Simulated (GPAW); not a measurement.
# CsGeBr3 (R3m) in GPAW: convergence with k mesh

Aim: find how far k mesh must go before the results for CsGeBr3 settle, at PBE. This setting moves, with any that are tied to it; all else stays.

Everything below comes from runs of GPAW 26.7.0. Logs are shortened: lines on timing, memory, paths and dates and some standing lists are left out, and cuts for length are marked. The log counts tension as positive stress, the text compression.

## Step 1: Starting point

It takes space group R3m (No. 160, trigonal). The conventional cell has a = 7.939 Å, b = 7.939 Å, c = 10.005 Å, α = 90.00°, β = 90.00°, γ = 120.00°. Cs (site symmetry 3m) is surrounded by 12 Br at 3.97 to 4.09 Å. Around Br (site symmetry m) lie 1 Ge at 2.55 Å. Ge (site symmetry 3m) has 3 Br at 2.55 Å as nearest neighbours.

The cell comes from a database or a generator and needn't be the stable form of this composition.

## Step 2: With k mesh 1 × 1 × 1

Contents of run.py:

```python
from ase import Atoms
from ase.dft.bandgap import bandgap
from ase.io import write
from ase.units import GPa
from gpaw import GPAW, PW

atoms = Atoms(['Cs', 'Br', 'Br', 'Br', 'Ge'],
              cell=[[3.9692828316, 2.2916665113, 3.3349688208],
                    [-3.9692828316, 2.2916665113, 3.3349688208],
                    [0.0, -4.5833330226, 3.3349688208]],
              scaled_positions=[[0.00130404, 0.00130404, 0.00130404],
                                [0.50547246, 0.02866813, 0.50547246],
                                [0.50547246, 0.50547246, 0.02866813],
                                [0.02866813, 0.50547246, 0.50547246],
                                [0.47708291, 0.47708291, 0.47708291]],
              pbc=True)

calc = GPAW(mode=PW(600),
            xc='PBE',
            kpts={'size': (1, 1, 1), 'gamma': True},
            occupations={'name': 'fermi-dirac', 'width': 0.05},
            nbands=31,
            convergence={'density': 1e-05, 'energy': 1e-05},
            maxiter=100,
            txt='gpaw.txt')
atoms.calc = calc
energy = atoms.get_potential_energy()
forces = atoms.get_forces()
stress = atoms.get_stress()
calc.write('gs.gpw')
write('result.traj', atoms)
print(f'Energy: {energy:.6f} eV')
print('Forces (eV/A):')
print(forces.round(4))
print('Stress (GPa):', (stress / GPa).round(3))
print('Fermi level:', round(calc.get_fermi_level(), 4), 'eV')
print(f'Gap: {bandgap(calc)[0]:.4f} eV, direct: {bandgap(calc, direct=True)[0]:.4f} eV')
```

Potentials or basis: GPAW PAW data sets (gpaw-data 1.2.1), pw.

Command:

```console
$ OMP_NUM_THREADS=1 python run.py
```

gpaw.txt:

```text
__  _  _
 | _ |_)|_||  |
 |__||  | ||/\| - 26.7.0

Input parameters:
  mode=PW(ecut=600.0),
  convergence={'density': 1e-05, 'energy': 1e-05},
  kpts=MonkhorstPack(size=(1, 1, 1), gamma=True),
  maxiter=100,
  nbands=31,
  occupations=Occupations(name='fermi-dirac', width=0.05),
  xc=XC(name='PBE')

Diagonalizing LCAO Hamiltonian
Converting LCAO to pw mode

            Ger

       Br       Br

            Cs

Atoms  # Å, Bohr magnetons
|   | symbol |         x |         y |        z |    initial magnetic moments |
|---|--------|-----------|-----------|----------|-----------------------------|
| 0 |     Cs | -0.000000 |  0.000000 | 0.013047 | ( 0.0000,  0.0000,  0.0000) |
| 1 |     Br |  1.892571 | -1.092677 | 3.467077 | ( 0.0000,  0.0000,  0.0000) |
| 2 |     Br | -0.000000 |  2.185353 | 3.467077 | ( 0.0000,  0.0000,  0.0000) |
| 3 |     Br | -1.892571 | -1.092677 | 3.467077 | ( 0.0000,  0.0000,  0.0000) |
| 4 |     Ge |  0.000000 | -0.000000 | 4.773170 | ( 0.0000,  0.0000,  0.0000) |

Unit cell  # Å
| periodic |         x |         y |        z |  lengths |    angles |
|----------|-----------|-----------|----------|----------|-----------|
|      yes |  3.969283 |  2.291667 | 3.334969 | 5.668241 | 88.896874 |
|      yes | -3.969283 |  2.291667 | 3.334969 | 5.668241 | 88.896874 |
|      yes |  0.000000 | -4.583333 | 3.334969 | 5.668241 | 88.896874 |

Number of symmetries: 6
Symmetry operations  # r_c * U_cc + t_c -> r_c
|   | kind |            matrix            |
|---|------|------------------------------|
| 0 |  E   |  1, 0, 0,  0, 1, 0,  0, 0, 1 |
| 1 |  σ   |  1, 0, 0,  0, 0, 1,  0, 1, 0 |
| 2 |  σ   |  0, 1, 0,  1, 0, 0,  0, 0, 1 |
| 3 |  C3  |  0, 1, 0,  0, 0, 1,  1, 0, 0 |
| 4 |  C3  |  0, 0, 1,  1, 0, 0,  0, 1, 0 |
| 5 |  σ   |  0, 0, 1,  0, 1, 0,  1, 0, 0 |

BZ-sampling:
  Number of BZ points: 1
  Number of IBZ points: 1

  Monkhorst-Pack size: [1, 1, 1]
  Monkhorst-Pack shift: [0, 0, 0]

K-points  # in reciprocal-cell coordinates
|   |                                coordinates |     weight |
|---|--------------------------------------------|------------|
| 0 | (  0.00000000,   0.00000000,   0.00000000) | 1.00000000 |

Plane wave coefficients: 3043
Cutoff: 600.0 eV

Spin-components: 1 (collinear spins)
Bands:           31
Projectors:      25
Spin-degeneracy: 2
Datatype:        float64

Parallelization:
  kpt:    1
  domain: 1
  band:   1

Density:
  Valence electrons: 34.0
  Components: 1
  Grid points: [35 35 35]
  Charge: 0.0  # |e|

Potential:
  Grid points: [35 35 35]

species:
  Cs:
    name:    Caesium
    Z:       55.0
    valence: 9
    core:    46
    charge:  0.0  # [|e|]
    compensation charges:
      type: gauss
      rc: 0.33  # [Å]
      lmax: 2
    cutoffs:
      filter: 2.06  # [Å]
      core: 2.51  # [Å]
    projectors
    | kind |    occ | energy [eV] | rcut [Å] |
    |------|--------|-------------|----------|
    |   5s |  2.000 |     -26.706 |    1.164 |
    |   6s |  1.000 |      -2.085 |    1.164 |
    |   5p |  6.000 |     -13.523 |    1.058 |
    |    p |        |      13.688 |    1.058 |
    |    d |        |       0.000 |    1.058 |

    Using partial waves for Cs as LCAO basis

  Br:
    name:    Bromine
    Z:       35.0
    valence: 7
    core:    28
    charge:  0.0  # [|e|]
    compensation charges:
      type: gauss
      rc: 0.35  # [Å]
      lmax: 2
    cutoffs:
      filter: 1.98  # [Å]
      core: 2.38  # [Å]
    projectors
    | kind |    occ | energy [eV] | rcut [Å] |
    |------|--------|-------------|----------|
    |   4s |  2.000 |     -20.121 |    1.111 |
    |   4p |  5.000 |      -7.861 |    1.111 |
    |    s |        |       7.091 |    1.111 |
    |    p |        |      19.351 |    1.111 |
    |    d |        |       0.000 |    1.111 |

    Using partial waves for Br as LCAO basis

  Ge:
    name:    Germanium
    Z:       32.0
    valence: 4
    core:    28
    charge:  0.0  # [|e|]
    compensation charges:
      type: gauss
      rc: 0.32  # [Å]
      lmax: 2
    cutoffs:
      filter: 1.77  # [Å]
      core: 3.42  # [Å]
    projectors
    | kind |    occ | energy [eV] | rcut [Å] |
    |------|--------|-------------|----------|
    |   4s |  2.000 |     -11.726 |    1.005 |
    |   4p |  2.000 |      -3.896 |    1.005 |
    |    s |        |      15.485 |    1.005 |
    |    p |        |      23.315 |    1.005 |
    |    d |        |       0.000 |    1.005 |

    Using partial waves for Ge as LCAO basis

Reference energy: -481604.457526  # eV

eigensolver:
  PPCG
  Converge bands: occupied
  niter=2

density mixing:
  MSR1-Mixer
  Pratt-step length: 0.05
  Maximum mixing coefficient: 0.75
  Old densities: 10
  SVD Regularization: 0.005
  Good broyden scale: 1.0
  Trust region scale: 1.0
  Backstep threshold: 4.0
  History deletion threshold: 6.0
  Fourier metric: weight=20.0, sigma=0.015

occupation numbers:
  Fermi-Dirac:
    width: 0.0500  # eV

poisson solver:
  ecut: 4800.0  # eV

xc functional:
[... 9 lines left out ...]
|iter     | |      energy | eigst |  dens |
|---------|-|-------------|-------|-------|
|iter:   1| |  -18.336645 | -1.00 |       |
|iter:   2| |  -18.263443 | -3.13 | -1.20 |
|iter:   3| |  -17.977557 | -2.27 | -1.23 |
|iter:   4| |  -17.972602 | -3.37 | -1.80 |
|iter:   5| |  -17.972085 | -4.34 | -2.29 |
|iter:   6| |  -17.972232 | -5.14 | -2.63 |
|iter:   7| |  -17.972255c| -6.39 | -3.28 |
|iter:   8| |  -17.972257c| -7.44c| -3.80 |
|iter:   9| |  -17.972258c| -7.73c| -4.69 |
|iter:  10| |  -17.972258c| -8.48c| -5.39c|

Converged in 10 steps
Energy contributions relative to reference atoms: (reference = -481604.457526)

Energy contributions:
  Kinetic:          24.978392
  Coulomb:         -26.004660
  Zero:             -0.051749
  External:          0.000000
  Xc:              -16.894241
  Entropy:          -0.000000
  Spinorbit:         0.000000
  ----------------------------
  Free energy:     -17.972258
  Extrapolated:    -17.972258

dipole moment: (-0.000000, -0.000000, -87.022745)  # |e|*Ang

Fermi level: 3.246
Eigenvalues  # (at kpt = [0.000, 0.000, 0.000])
| band index |      eig [eV] | occ [0-2] |
|------------|---------------|-----------|
|          0 |       -18.679 |     2.000 |
|        ... |               |           |
|          9 |        -1.676 |     2.000 |
|         10 |        -1.044 |     2.000 |
|         11 |         0.612 |     2.000 |
|         12 |         0.613 |     2.000 |
|         13 |         0.751 |     2.000 |
|         14 |         0.878 |     2.000 |
[... 8 lines left out ...]
|         23 |         8.652 |     0.000 |
|         24 |         8.677 |     0.000 |
|        ... |               |           |
|         30 |        12.841 |     0.000 |

Gap: 5.102 eV
Transition (v -> c):
  (s=0, k=0, n=16, [0.00, 0.00, 0.00]) -> (s=0, k=0, n=17, [0.00, 0.00, 0.00])
No difference between direct/indirect transitions

Forces  # eV/Ang
|        x |        y |        z |
|----------|----------|----------|
| -0.00000 | -0.00000 | -0.12925 |  # Cs   0
|  0.40924 | -0.23627 | -0.64529 |  # Br   1
| -0.00000 |  0.47255 | -0.64529 |  # Br   2
| -0.40924 | -0.23627 | -0.64529 |  # Br   3
|  0.00000 |  0.00000 |  2.06517 |  # Ge   4

Stress tensor  # eV/Ang^3
|         x |         y |         z |
|-----------|-----------|-----------|
| -0.005487 | -0.000000 | -0.000000 |
| -0.000000 | -0.005487 |  0.000000 |
| -0.000000 |  0.000000 |  0.002804 |

# Writing to gs.gpw (mode='')
```

Run time: 5.7 s. Hardware: 1 thread of Arm Neoverse V2, shared host; peak memory 0.19 GiB.

What came out:

| Quantity | Value |
| --- | --- |
| Free energy | -17.9723 eV |
| Pressure | 0.4 GPa |
| Largest force | 2.065 eV/Å |
| Band gap on the k mesh | 5.10 eV, direct |

## Step 3: With k mesh 2 × 2 × 2

Edit run.py of step 2 so:

```diff
@@ -19,3 +19,3 @@
             xc='PBE',
-            kpts={'size': (1, 1, 1), 'gamma': True},
+            kpts={'size': (2, 2, 2), 'gamma': True},
             occupations={'name': 'fermi-dirac', 'width': 0.05},
```

Potentials or basis: GPAW PAW data sets (gpaw-data 1.2.1), pw.

Command:

```console
$ OMP_NUM_THREADS=1 python run.py
```

Wall time 16 s (1 thread of Arm Neoverse V2, shared host); peak memory 0.21 GiB.

Results:

```
Free energy            : -15.3159 eV
Pressure               : 2.2 GPa
Largest force          : 0.388 eV/Å
Band gap on the k mesh : 1.16 eV, direct
```

## Step 4: With k mesh 3 × 3 × 3

Edit run.py of step 3 so:

```diff
@@ -19,3 +19,3 @@
             xc='PBE',
-            kpts={'size': (2, 2, 2), 'gamma': True},
+            kpts={'size': (3, 3, 3), 'gamma': True},
             occupations={'name': 'fermi-dirac', 'width': 0.05},
```

Command:

```console
$ OMP_NUM_THREADS=1 python run.py
```

Wall time 22 s (1 thread of Arm Neoverse V2, shared host); peak memory 0.22 GiB.

Results (log left out):

| Item | Value |
| --- | --- |
| Free energy | -15.9851 eV |
| Pressure | 0.6 GPa |
| Largest force | 0.396 eV/Å |
| Band gap on the k mesh | 3.40 eV, direct |

## Step 5: With k mesh 4 × 4 × 4

Edit run.py of step 4 so:

```diff
@@ -19,3 +19,3 @@
             xc='PBE',
-            kpts={'size': (3, 3, 3), 'gamma': True},
+            kpts={'size': (4, 4, 4), 'gamma': True},
             occupations={'name': 'fermi-dirac', 'width': 0.05},
```

Command:

```console
$ OMP_NUM_THREADS=1 python run.py
```

Run time: 42 s. Hardware: 1 thread of Arm Neoverse V2, shared host; peak memory 0.25 GiB.

It converged, with:

* Free energy: -15.8604 eV
* Pressure: 1.0 GPa
* Largest force: 0.199 eV/Å
* Band gap on the k mesh: 1.19 eV, direct

## Step 6: With k mesh 5 × 5 × 5

Edit run.py of step 5 so:

```diff
@@ -19,3 +19,3 @@
             xc='PBE',
-            kpts={'size': (4, 4, 4), 'gamma': True},
+            kpts={'size': (5, 5, 5), 'gamma': True},
             occupations={'name': 'fermi-dirac', 'width': 0.05},
```

Potentials or basis: GPAW PAW data sets (gpaw-data 1.2.1), pw.

Command:

```console
$ OMP_NUM_THREADS=1 python run.py
```

It took 61 s on 1 thread of Arm Neoverse V2, shared host; peak memory 0.28 GiB.

Results (log left out):

```yaml
Free_energy: -15.8948 eV
Pressure: 0.8 GPa
Largest_force: 0.271 eV/Å
Band_gap_on_the_k_mesh: 2.22 eV, direct
```

## Step 7: With k mesh 6 × 6 × 6

Edit run.py of step 6 so:

```diff
@@ -19,3 +19,3 @@
             xc='PBE',
-            kpts={'size': (5, 5, 5), 'gamma': True},
+            kpts={'size': (6, 6, 6), 'gamma': True},
             occupations={'name': 'fermi-dirac', 'width': 0.05},
```

Command:

```console
$ OMP_NUM_THREADS=1 python run.py
```

Run time: 1.7 min. Hardware: 1 thread of Arm Neoverse V2, shared host; peak memory 0.35 GiB.

The run converged. Its results:

| Item | Value |
| --- | --- |
| Free energy | -15.8848 eV |
| Pressure | 0.9 GPa |
| Largest force | 0.246 eV/Å |
| Band gap on the k mesh | 1.19 eV, direct |

## Step 8: Result

```
   k mesh  energy less the tightest run, at zero smearing (meV/atom)  pressure (GPa)  largest force (eV/Å)  gap on the mesh (eV)  SCF cycles  CPU time (s)  peak memory (GiB)
1 × 1 × 1                                                    -417.48            0.44                 2.065                 5.102          10           5.7               0.19
2 × 2 × 2                                                     113.79            2.18                 0.388                 1.165          10            16               0.21
3 × 3 × 3                                                     -20.05            0.60                 0.396                 3.403          10            22               0.22
4 × 4 × 4                                                       4.90            0.99                 0.199                 1.189          10            42               0.25
5 × 5 × 5                                                      -2.00            0.84                 0.271                 2.215          10            61               0.28
6 × 6 × 6                                                       0.00            0.89                 0.246                 1.192          10           100               0.35
```

Against the tightest run, the pressure stays within 0.1 GPa from 4 × 4 × 4 on. Not settled before the last step: the energy (to 1 meV/atom), the largest force (to 0.005 eV/Å), the gap on the mesh (to 0.01 eV). Meshes of other sizes hit other points, so gaps and Fermi surfaces needn't settle smoothly. The tightest run that finished is the yardstick and may itself not be fully converged.

Caveats: spin-orbit coupling is left out, which moves the levels of the heavy elements.
